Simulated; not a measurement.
Ti3Al:

```
Ti Al
1.0
     2.92754    0.00000    0.00000
    -1.46377    2.53533    0.00000
     0.00000    0.00000    9.22636
Ti Al
3 1
Direct
  0.33333 0.66667 0.24941
  0.33333 0.66667 0.75059
  0.66667 0.33333 0.00000
  0.66667 0.33333 0.50000
```

The cell comes from a database or a generator and needn't be the stable form of this composition.

Base run:

| Quantity | Value |
| --- | --- |
| Program | unnamed code |
| Functional | r2SCAN |
| Potentials or basis | all-electron LAPW, scalar-relativistic |
| Cutoff | 209 eV (chosen from the basis error) |
| Basis error allowed | 0.002 eV/atom |
| k mesh | 10 × 10 × 3 |
| Occupations | fermi-dirac, width 0.05 eV |
| Spin | no spin polarisation |

Its results: pressure -0.8 GPa; largest force 0.008 eV/Å.

The run is repeated on the same cell with these changes: functional from r2SCAN to PBEsol. What comes out?

Pressure -3.4 GPa; largest force 0.080 eV/Å.

Wall time of the runs with 4 atoms in the input: PBEsol band structure, 21 s; r2SCAN band structure, 21 s. They ran on 2 threads of AMD EPYC 7R43 (Zen 3). Each time covers all that its run computed. The hosts were shared, and the program was a development build.
